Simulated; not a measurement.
Runs of the program on RbCl. It takes space group Fm-3m (No. 225, cubic). The conventional cell has a = 6.548 Å, b = 6.548 Å, c = 6.548 Å, α = 90.00°, β = 90.00°, γ = 90.00°. Rb (site symmetry m-3m) is surrounded by 6 Cl at 3.27 Å. Around Cl (site symmetry m-3m) lie 6 Rb at 3.27 Å.

```tsv
task	level	potentials or basis	spin	fixed moment (μB)	cell	k mesh	cutoff (eV)	smearing	kpoints mp grid shift	scf mixing algorithm	scf mixing beta	scf mixing ndim	basis error allowed	other keys	gap on the mesh (eV)	pressure (GPa)	moment (μB)
projected density of states	PBE+D3(BJ)	all-electron LAPW, scalar-relativistic	collinear, ferromagnetic start	1.0	as given	7 × 7 × 7	119	gaussian 0.15 eV	[0.5, 0.5, 0.5]	-	-	-	0.002 eV/atom	kpoints.mp_grid.shift = [0.5, 0.5, 0.5]	-	2.6	-
band structure	r2SCAN+D4	all-electron LAPW, scalar-relativistic	collinear, ferromagnetic start	-	as given	7 × 7 × 7	130	fermi-dirac 0.1 eV	-	-	-	-	0.001 eV/atom	-	5.65	(b)	0.00
projected density of states	PBE	all-electron LAPW, scalar-relativistic	collinear, ferromagnetic start	1.0	cell strained at random at fixed volume	7 × 7 × 7	134	cold 0.1 eV	-	-	-	-	0.001 eV/atom	-	-	3.4	-
dielectric tensor	PBE+D3(BJ)+ATM	all-electron PAW datasets made for the crystal	off	-	as given	7 × 7 × 7	250	tetrahedron-uncorrected	-	-	-	-	-	scf.occupations.width = left out; …	5.05	-	-
single point	PBE	all-electron LAPW, scalar-relativistic	off	-	as given	4 × 4 × 4	119	fermi-dirac 0.02 eV	-	-	-	-	0.002 eV/atom	-	5.05	1.2	-
density of states	LDA	all-electron LAPW, relativistic spinors	SOC, no magnetisation	-	as given	5 × 5 × 5	130	tetrahedron-uncorrected	-	-	-	-	0.001 eV/atom	scf.occupations.width = left out; …	(a)	-1.4	-
band structure	PBE exchange only	all-electron LAPW, scalar-relativistic	collinear, ferromagnetic start	-	as given	7 × 7 × 7	119	fermi-dirac 0.025 eV	-	broyden	0.5	8	0.002 eV/atom	scf.mixing.algorithm = broyden; scf.mixing.beta = 0.5; …	4.95	4.4	0.00
electron localisation function	LDA	all-electron PAW datasets made for the crystal	collinear, random start	-	cell strained at random at fixed volume	7 × 7 × 7	220	tetrahedron	-	-	-	-	-	-	4.53	-1.3	0.00
single point	PBE	all-electron LAPW, scalar-relativistic	off	-	as given	4 × 4 × 4	114	fermi-dirac 0.04 eV	-	-	-	-	0.003 eV/atom	-	5.05	1.2	-
single point	PBE	all-electron LAPW, scalar-relativistic	off	-	as given	5 × 5 × 5	119	fermi-dirac 0.02 eV	-	-	-	-	0.002 eV/atom	-	5.05	1.2	-
```

Problem. Estimate the missing entries.

Solution. (a) 4.55; (b) 0.3.

Caveats: the starting moments weren't kept (some runs); the total moment is fixed, so each spin has its own Fermi level (some runs); an odd mesh through Γ misses points on the zone boundary, where band edges often lie (some runs); the program warned that the printed levels may be off, so bands, gaps and densities of states are rough (some runs); with tetrahedron occupations forces and stress needn't match the slope of the energy (some runs).

A k mesh can miss the band edges, and rows without SOC leave out spin-orbit coupling on Rb.

The runs don't all hold the same shells in valence.

Timing: 10 timed runs behind this (inputs of 2 atoms) needed 1.4 to 52 s of wall time each (median 13 s), on one thread of Intel Xeon Platinum 8375C (Ice Lake) or Intel Xeon Platinum 8488C (Sapphire Rapids). Among them: PBE single point (3 runs), 1.4 to 1.8 s each; r2SCAN+D4 band structure, 18 s. Launch command: `dft run input.yaml --threads 1 --pin off --max-ram 2560MiB --backend cpu --events-out ev --progress --plain --runs-dir out`. Each time covers all that its run computed. The hosts were shared, and the program was a development build.
